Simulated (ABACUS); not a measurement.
Runs of ABACUS 3.10.1 on Si. It takes space group P6_3/mmc (No. 194, hexagonal). The conventional cell has a = 3.831 Å, b = 3.831 Å, c = 6.333 Å, α = 90.00°, β = 90.00°, γ = 120.00°. Si (site symmetry 3m) is surrounded by 4 Si at 2.35 to 2.37 Å. This isn't the form of Si at room conditions, which is diamond.

```tsv
task	level	potentials or basis	k mesh	cutoff (eV)	radial cutoff of the potentials (pseudo_rcut)	threshold of the eigensolver	path	points for each segment of the path	symmetry key	gap on the mesh (eV)	pressure (GPa)	V0 of scaled cells (Å³/atom)	B0 (GPa)	largest force (eV/Å)
single point	LDA	GBRV ultrasoft 1.5 LDA, plane waves	6 × 6 × 3	544	10 bohr	-	-	-	1	0.31	-2.1	-	-	(b)
equation of state	PBEsol	PseudoDojo NC SR 0.4.1 PBEsol standard, plane waves	8 × 8 × 4	490	7 bohr	-	-	-	1	-	-	(a)	93	-
equation of state	LDA	GBRV ultrasoft 1.5 LDA, plane waves	6 × 6 × 3	544	10 bohr	-	-	-	1	-	-	19.68	(c)	-
single point	PBEsol	PseudoDojo NC SR 0.4.1 PBEsol standard, plane waves	8 × 8 × 4	490	7 bohr	-	-	-	1	0.30	-0.6	-	-	0.01
```

Alike in all rows: no spin polarisation; cell as given; smearing fermi-dirac 0.05 eV.

Question: Fill in the values left out.

Answer: (a) 20.01; (b) 0.02; (c) 97.

Caveats: the cell was scaled at fixed shape and fractional positions, which overstates the stiffness of a crystal with free parameters, most of all of layers and chains (some runs); an odd mesh through Γ misses points on the zone boundary, where band edges often lie (some runs).

Not every run made on this cell is shown here.

Wall-clock times with 4 atoms in the input, where recorded: PBEsol single point, 2.2 s on 4 MPI ranks of AMD EPYC 9R45 (Zen 5); LDA band structure, 13 s on 4 MPI ranks of Intel Xeon 6975P-C (Granite Rapids); PBEsol equation of state, 36 s on 4 MPI ranks of Intel Xeon Platinum 8488C (Sapphire Rapids). Launch command: `OMP_NUM_THREADS=1 mpirun -np 4 abacus > log`. This isn't a like-for-like benchmark. The hosts were shared with other jobs.
